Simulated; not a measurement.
# SiO2 (P3_121) in the unnamed code: single point with HSE06

Aim: the single point of SiO2 with HSE06.

Program: the unnamed code. These are calculated values, not measurements. Logs are shortened: lines on timing, memory, paths and dates and some standing lists are left out, and cuts for length are marked.

## Step 1: Starting point

Symmetry: P3_121, No. 152, trigonal system. Conventional cell: a = 4.915 Å, b = 4.915 Å, c = 5.431 Å, α = 90.00°, β = 90.00°, γ = 120.00°. Si (site symmetry 2) is surrounded by 4 O at 1.61 to 1.62 Å. O (site symmetry 1) is surrounded by 2 Si at 1.61 to 1.62 Å.

The cell comes from a database or a generator and needn't be the stable form of this composition.

## Step 2: Single point, HSE06

input

```
crystal:
  lattice:
    - [4.9149661767, 0.0, 0.0]
    - [-2.4574830884, 4.2564855678, 0.0]
    - [0.0, 0.0, 5.43130114]
  atoms:
    - { symbol: Si, position: [0.46891141, 0.0, 0.3333333333] }
    - { symbol: Si, position: [0.0, 0.46891141, 0.6666666667] }
    - { symbol: Si, position: [0.53108859, 0.53108859, 0.0] }
    - { symbol: O, position: [0.85582882, 0.58660571, 0.8817756867] }
    - { symbol: O, position: [0.73077689, 0.14417118, 0.5484423533] }
    - { symbol: O, position: [0.41339429, 0.26922311, 0.21510902] }
    - { symbol: O, position: [0.14417118, 0.73077689, 0.4515576467] }
    - { symbol: O, position: [0.58660571, 0.85582882, 0.1182243133] }
    - { symbol: O, position: [0.26922311, 0.41339429, 0.78489098] }
hamiltonian:
  xc: hse06
  pseudopotentials: { kind: paw }
kpoints:
  mp_grid: { grid: [4, 4, 4] }
scf:
  occupations: { method: fermi_dirac, width: 0.05 }
output:
  forces: true
  stress: true
  eigenvalues: true
```

Potentials or basis: unnamed-code PAW.

Log:

```text
Warning: output.stress: scf.convergence.dr2_threshold = 1e-7 eV (the SCF's general default) is looser than the 9e-10 eV advised for a printed stress (1e-10 eV for each atom of the cell: 9). What an SCF threshold leaves in a stress goes as its square root, and in the free energy as the threshold itself, and one threshold admits the most on a small cell: of the crystals measured, under no hybrid functional and no lock of the moments, on runs that ended without the residual-converged pass, on stresses that held no estimate of that error, the worst erred by over 100 MPa in a component at 1e-7 eV an atom and by under 5 at 1e-10. Set scf.convergence.dr2_threshold to 9e-10 eV or tighter. The threshold is an SCF's pass mark: one that does not reach it within its budget of iterations ends unconverged, or closes short of it on a stop that the run arms, and scf.convergence.dr2_threshold's page says what that costs each kind of run
Warning: output.stress: scf.exx.energy_threshold = 1e-6 eV is looser than the 9e-8 eV advised for a stress under a hybrid functional (1e-8 eV for each atom of the cell: 9). Every SCF of the exchange loop can meet its threshold on dr2 while the loop round them stops early: no threshold on dr2 bounds what that leaves in the stress. Set scf.exx.energy_threshold to 9e-8 eV or tighter. The threshold is the loop's pass mark: a loop that does not reach it within its budget of cycles ends unconverged, and scf.exx.energy_threshold's page has the law
GPUs: using 1 of 1 available (devices: 1).
Engine: dft, x86_64-unknown-linux-gnu
Pseudopotentials: kind: paw
Pseudopotential: Si, paw, valence charge 4, recommended cutoff 420 eV (normal), Si.paw
Pseudopotential: O, paw, valence charge 6, recommended cutoff 420 eV (normal), O.paw
Functional definition: HSE06
  parameter a = 0.25
  parameter omega = 0.11/bohr
  exchange = pbe_x - a*pbe_x_sr(omega) + a*exact_x_sr(omega)
  correlation = pbe_c
device memory: the entry about to start is reckoned to put 1.2 GiB on a device that reports 62.9 GiB free (of which the cap on the GPU budget leaves the run 18.0 GiB)
GPU FFT provider: cuFFT
GPU libraries: cuBLAS 13.8.2, cuFFT 12.4.0, cuSOLVER 12.3.4
Crystal: 9 atoms, lattice volume = 113.625 Å³
Basis set: ecut = 420 eV, 2209 PW (Γ), exchange–correlation on 72×72×80 points (8 copies of the dense FFT grid, shifted against one another)
Bands: 33, of which v1, the nominal top of the filled ones, is band 24 counted from 1 (23 counted from 0)
Symmetry: 6 space group operations
Space group: P3121 (ITA 152), of the structure as read, at distance tolerance 4.8e-5 Å
k-points: 13 of 64 (time reversal used)
Non-local potential: Si, projectors of the file, l = 0: 2, l = 1: 2, l = 2: 2
Non-local potential: O, projectors of the file, l = 0: 2, l = 1: 2, l = 2: 1
PAW form: soft (Blöchl's): semilocal exchange-correlation on the pseudo side does not see the compensation charge
PAW frozen core: Si, regenerated for the run's functional, and the local potential with it (the file was generated under x = pbe(κ = 0.804, μ = 0.2195149727645171), c = pbe(β = 0.06672455060314922))
PAW frozen core: O, regenerated for the run's functional, and the local potential with it (the file was generated under x = pbe(κ = 0.804, μ = 0.2195149727645171), c = pbe(β = 0.06672455060314922))
PAW one-centre angular grid: Si, 110 points (default); XC on 64 Gauss nodes
PAW one-centre angular grid: O, 110 points (default); XC on 96 Gauss nodes
Initial density: superposition of atomic densities (neutral atoms: chi_scale 0, normalization atom), corrected by the library's trained network
Initial wavefunctions: pseudopotential atomic-orbital guess
GPU buffer pool allocated for 51840 grid points (all kernels)
GPU transforms: local potential and band sums: pruned to the plane-wave sphere, on 36×36×40
Functional: x = pbe(κ = 0.804, μ = 0.2195149727645171), c = pbe(β = 0.06672455060314922), warm-up for x = pbe(κ = 0.804, μ = 0.2195149727645171) + 0.25 (exact − pbe) at short range (hse, ω = 0.20786987370883472 Å⁻¹), c = pbe(β = 0.06672455060314922); HSE06 as pw.x's `hse` composes it (authors' and Libxc's form: `xc: wpbeh`)
SCF iter   1: F=—  HF=-5322.149324 eV  |F-HF|=—  |Δ(HF+E_count)|=         —  Δρ=1.17e-3  dr2=8.13e-4  ethr=1.77e-3  ⟨swp⟩=2.0  Hψ=3240  notcnv=0
preconditioner: auto → none  [insulator: Δε(μ)=5.970 eV  Ē_g=16.965 eV  σ=0.050 eV  W_gap=1.00  n_scr=22 (ndim 8)  ℏωp=24.1 eV  f_vac=0.113  D(μ)=0.00/eV (n_scr^D=0)]
iter 2 solved again at ethr=1.55e-7 eV; its pass at ethr=1.69e-6 eV (dr2=7.43e-5 eV) is discarded
SCF iter   2: F=-5322.151062 eV  HF=-5322.150577 eV  |F-HF|=4.85e-4  |Δ(HF+E_count)|=   1.25e-3  Δρ=5.29e-4  dr2=7.43e-5  ethr=1.55e-7  ⟨swp⟩=2.2  Hψ=1840  notcnv=0
SCF 1 stopped early in 2 iterations: F = -5322.151062 eV  dr2 = 7.43e-5
device memory: the entry about to start is reckoned to put 1.7 GiB on a device that reports 62.8 GiB free (of which the cap on the GPU budget leaves the run 18.0 GiB)
GPU FFT provider: cuFFT
GPU libraries: cuBLAS 13.8.2, cuFFT 12.4.0, cuSOLVER 12.3.4
Initial density: handed on by an earlier stage of this run
Initial wavefunctions: those handed on with the density
GPU buffer pool allocated for 51840 grid points (all kernels)
GPU transforms: local potential and band sums: pruned to the plane-wave sphere, on 36×36×40
Functional: x = pbe(κ = 0.804, μ = 0.2195149727645171) + 0.25 (exact − pbe) at short range (hse, ω = 0.20786987370883472 Å⁻¹), c = pbe(β = 0.06672455060314922); HSE06 as pw.x's `hse` composes it (authors' and Libxc's form: `xc: wpbeh`)
Exchange kernel: α = 0.2500, screened, ω = 0.2079 Å⁻¹, Wigner–Seitz truncation, v(0) = 1044.9111 eV·Å³, q-mesh 4×4×4, nearest image of the exchange supercell L = 19.66 Å, pair-density grid 24×24×27, without the augmentation charges, whose exchange is taken in its separable form by FFT convolution over the k-point mesh (sized by the pseudopotential files, 30×30×40 at the most), smooth part of the exact exchange by density-matrix convolution in up to 2.62 GiB of GPU memory as planned if the GPU has room (build and FFT work areas not counted)
Frozen-core exchange: fock
SCF iter   1: F=—  HF=-5323.251935 eV  |F-HF|=—  |Δ(HF+E_count)|=         —  Δρ=6.79e-3  dr2=3.93e-2  ethr=1.55e-6  ⟨swp⟩=10.1  Hψ=2322  notcnv=0
preconditioner: auto → none  [insulator: Δε(μ)=7.810 eV  Ē_g=19.500 eV  σ=0.050 eV  W_gap=1.00  n_scr=22 (ndim 8)  ℏωp=24.1 eV  f_vac=0.111  D(μ)=0.00/eV (n_scr^D=0)]
SCF iter   2: F=—  HF=-5323.239041 eV  |F-HF|=—  |Δ(HF+E_count)|=   1.29e-2  Δρ=3.73e-3  dr2=6.35e-3  ethr=1.55e-6  ⟨swp⟩=4.2  Hψ=1514  notcnv=0
SCF iter   3: F=—  HF=-5323.252469 eV  |F-HF|=—  |Δ(HF+E_count)|=   1.34e-2  Δρ=1.53e-3  dr2=2.58e-3  ethr=1.55e-6  ⟨swp⟩=5.0  Hψ=1347  notcnv=0
SCF iter   4: F=—  HF=-5323.251639 eV  |F-HF|=—  |Δ(HF+E_count)|=   8.30e-4  Δρ=1.27e-4  dr2=2.86e-5  ethr=1.55e-6  ⟨swp⟩=4.0  Hψ=1077  notcnv=0
SCF iter   5: F=—  HF=-5323.251818 eV  |F-HF|=—  |Δ(HF+E_count)|=   1.79e-4  Δρ=1.84e-4  dr2=3.39e-5  ethr=1.73e-8  ⟨swp⟩=5.5  Hψ=1618  notcnv=0
SCF iter   6: F=-5323.251807 eV  HF=-5323.251808 eV  |F-HF|=1.12e-6  |Δ(HF+E_count)|=   1.02e-5  Δρ=3.62e-5  dr2=1.94e-6  ethr=1.73e-8  ⟨swp⟩=4.0  Hψ=1240  notcnv=0
SCF 2 stopped early in 6 iterations: F = -5323.251807 eV  dr2 = 1.94e-6
  Residual-converged pass: ⟨swp⟩=4.0  Hψ=1095  notcnv=0  max |occ|·‖R‖ = 6.6e-6 eV (tolerance 6.7e-6 eV)  dr2=1.96e-6  dr2_onsite=3.95e-8  max |Δocc| = 0.0e0
hybrid outer 1: dexx = +1.624e-2 eV, tail = 2.66e-5 eV
GPU FFT provider: cuFFT
GPU libraries: cuBLAS 13.8.2, cuFFT 12.4.0, cuSOLVER 12.3.4
GPU buffer pool allocated for 51840 grid points (all kernels)
GPU transforms: local potential and band sums: pruned to the plane-wave sphere, on 36×36×40
Exchange kernel: α = 0.2500, screened, ω = 0.2079 Å⁻¹, Wigner–Seitz truncation, v(0) = 1044.9111 eV·Å³, q-mesh 4×4×4, nearest image of the exchange supercell L = 19.66 Å, pair-density grid 24×24×27, without the augmentation charges, whose exchange is taken in its separable form by FFT convolution over the k-point mesh (sized by the pseudopotential files, 30×30×40 at the most), smooth part of the exact exchange by density-matrix convolution in up to 2.62 GiB of GPU memory as planned if the GPU has room (build and FFT work areas not counted)
Frozen-core exchange: fock
SCF iter   1: F=—  HF=-5323.251929 eV  |F-HF|=—  |Δ(HF+E_count)|=         —  Δρ=3.89e-5  dr2=7.13e-7  ethr=2.77e-7  ⟨swp⟩=6.7  Hψ=1066  notcnv=0
preconditioner: auto → none  [insulator: Δε(μ)=7.811 eV  Ē_g=19.482 eV  σ=0.050 eV  W_gap=1.00  n_scr=22 (ndim 8)  ℏωp=24.1 eV  f_vac=0.122  D(μ)=0.00/eV (n_scr^D=0)]
SCF iter   2: F=—  HF=-5323.251930 eV  |F-HF|=—  |Δ(HF+E_count)|=   5.44e-7  Δρ=1.81e-5  dr2=2.51e-7  ethr=1.06e-9  ⟨swp⟩=4.0  Hψ=1283  notcnv=0
SCF iter   3: F=—  HF=-5323.251930 eV  |F-HF|=—  |Δ(HF+E_count)|=   2.60e-7  Δρ=1.12e-5  dr2=1.00e-7  ethr=4.40e-10  ⟨swp⟩=4.2  Hψ=822  notcnv=0  defer=21
SCF iter   4: F=—  HF=-5323.251930 eV  |F-HF|=—  |Δ(HF+E_count)|=   2.78e-8  Δρ=3.50e-6  dr2=1.33e-8  ethr=2.00e-10  ⟨swp⟩=4.8  Hψ=870  notcnv=0  defer=11
SCF iter   5: F=-5323.251930 eV  HF=-5323.251930 eV  |F-HF|=3.02e-10  |Δ(HF+E_count)|=  2.59e-10  Δρ=5.96e-7  dr2=7.76e-10  ethr=1.93e-11  ⟨swp⟩=4.6  Hψ=1273  notcnv=0  defer=6
SCF 3 converged in 5 iterations: F = -5323.251930 eV  dr2 = 7.76e-10
  Residual-converged pass: ⟨swp⟩=3.0  Hψ=943  notcnv=0  max |occ|·‖R‖ = 9.2e-7 eV (tolerance 9.4e-7 eV)  dr2=7.89e-10  dr2_onsite=2.21e-11  max |Δocc| = 0.0e0
hybrid outer 2: dexx = +3.096e-7 eV, tail = 6.95e-9 eV, Δε = 7.46e-4 eV (about 1.42e-5 eV left of the loop's levels), ΔF = 3.71e-3 eV/Å (tail 3.42e-4)
hybrid SCF converged: 2 outer / 11 inner (+2 warm-up), last move |dexx| = 3.10e-7 eV, tail = 6.95e-9 eV
Stability not checked: this state was not tested for a lower state beside it, because the functional holds exact exchange (a hybrid, or Hartree-Fock), whose exchange loop this test does not read (fock_operator; see scf.lower_state_search)
Free energy (F): -5323.251930 eV
Frozen-core exchange: fock
Harris-Foulkes:  -5323.251930 eV  (|F-HF|=3.02e-10)
Internal energy: -5323.251930 eV  (E = F + TS)
E sigma→0 (E₀):  -5323.251930 eV
Fermi energy:    5.112200 eV
--- Per-component energies (eV) ---
  E_band       = -293.640254
  E_kinetic    = 1215.273584
  E_local      = -2953.381798  (includes V_loc(G=0)·N_el)
  E_nonlocal   = 352.399635
  E_hartree    = 1063.089787
  E_xc         = -493.281968
  E_vxc        = -568.215250  (∫ρ·V_xc dr)
  E_exx        = -138.337628  (= α·E_x^exact, valence–valence)
  E_paw        = -2477.310197  (= ΣΔE_a)
  E_vpaw       = -189.235941  (= ΣTr[D̂ρ^β])
  E_aug_tail   = 0.015499  (compensation charges beyond the density's cutoff)
  E_ewald      = -1891.381536
  E_core_change = -0.337308  (= ΣΔE_core)
  E_smearing   = -0.000000  (= −TS)
  E_closure    = -0.000000  (closes the sum)
  Σ components = -5323.251930   (vs F -5323.251930, Δ=0.00e0)
--- Forces (eV/Å), atoms counted from 1 ---
  atom   1  Si     0.01259007     0.00000000     0.00000000
  atom   2  Si    -0.00629503     0.01090332    -0.00000000
  atom   3  Si    -0.00629503    -0.01090332     0.00000000
  atom   4  O     -0.04380078    -0.03599471    -0.03018230
  atom   5  O     -0.00927194     0.05592995    -0.03018230
  atom   6  O      0.05307273    -0.01993523    -0.03018230
  atom   7  O      0.05307273     0.01993523     0.03018230
  atom   8  O     -0.00927194    -0.05592995     0.03018230
  atom   9  O     -0.04380078     0.03599471     0.03018230
  max |Σ_I F_I| component: 1.73e-17 eV/Å
--- Stress (GPa, compression-positive) ---
        0.256691       0.000000      -0.000000
        0.000000       0.256691       0.000000
       -0.000000       0.000000      -0.103197
  P = ⅓ Tr σ = 0.1367 GPa (1.367 kbar)
--- Band table (eV; the first three rows and the last of 13) ---
  k-point 0: bands = ["-19.7806", "-18.1920", "-18.1920", "-17.5112", "-17.4892", "-17.4892", "-7.4235", "-7.4235", "-4.4765", "-4.3796", "-4.2397", "-4.2397", "-1.9369", "-1.9369", "-1.6927", "-1.4184", "-0.3508", "-0.3508", "-0.3285", "0.0998", "0.0998", "0.4260", "0.8473", "0.8473", "8.9462", "12.3956", "12.3956", "12.9056", "12.9056", "14.1930", "14.9752", "15.4898", "15.9281"]
  k-point 1: bands = ["-19.6533", "-18.7682", "-17.7260", "-17.5108", "-17.5024", "-17.4737", "-8.2587", "-6.3320", "-4.7114", "-4.5411", "-4.4642", "-3.8292", "-1.9991", "-1.7119", "-1.6063", "-1.2007", "-0.6489", "-0.4865", "-0.3911", "-0.3841", "0.0538", "0.5861", "0.9255", "1.0594", "9.5605", "12.2297", "12.3077", "12.3546", "13.3873", "13.9997", "14.4769", "15.4060", "15.5330"]
  k-point 2: bands = ["-19.2935", "-19.2935", "-17.5430", "-17.5089", "-17.5089", "-17.4667", "-8.5728", "-5.3315", "-5.3315", "-4.6159", "-4.6159", "-3.6012", "-1.6847", "-1.6847", "-1.6554", "-0.9410", "-0.9410", "-0.7197", "-0.7197", "-0.4196", "-0.0731", "0.9223", "0.9223", "1.0609", "10.9693", "10.9693", "12.0710", "12.8776", "12.8776", "13.8228", "14.9029", "14.9029", "15.0234"]
  k-point 12: bands = ["-19.1847", "-18.7717", "-18.2178", "-17.6014", "-17.5410", "-17.5410", "-7.3995", "-6.3319", "-5.5733", "-4.2164", "-4.1185", "-3.9206", "-2.2241", "-1.9932", "-1.4994", "-1.1582", "-0.8813", "-0.6584", "-0.0492", "0.0656", "0.1739", "0.4151", "0.5856", "0.7641", "12.0325", "12.3916", "12.7790", "13.0839", "13.5394", "13.5906", "13.7717", "14.4794", "14.5918"]
```

Wall time 12 s (1 × NVIDIA H100 80GB HBM3 with 2 threads of AMD EPYC 7R13 (Zen 3), shared host); peak memory 2.2 GiB.

What came out:

```yaml
Free_energy: -5323.2519 eV
Pressure: 0.1 GPa
Largest_force: 0.064 eV/Å
Band_gap_on_the_k_mesh: 7.81 eV, indirect (least direct gap 8.10 eV)
```

Forces in eV/Å, atoms in the order of the input:
```
Si   0.013  0.000  0.000
Si  -0.006  0.011  0.000
Si  -0.006 -0.011  0.000
O   -0.044 -0.036 -0.030
O   -0.009  0.056 -0.030
O    0.053 -0.020 -0.030
O    0.053  0.020  0.030
O   -0.009 -0.056  0.030
O   -0.044  0.036  0.030
```

Stress tensor (GPa, compression positive):
```
 0.26  0.00  0.00
 0.00  0.26  0.00
 0.00  0.00 -0.10
```

Caveat: the pressure holds a Pulay correction of +0.4 GPa for the finite cutoff; the PAW data sets come from PBE, with cores solved anew for the run's functional, which leaves a small shift of forces and pressure; the thresholds are loose for stress.
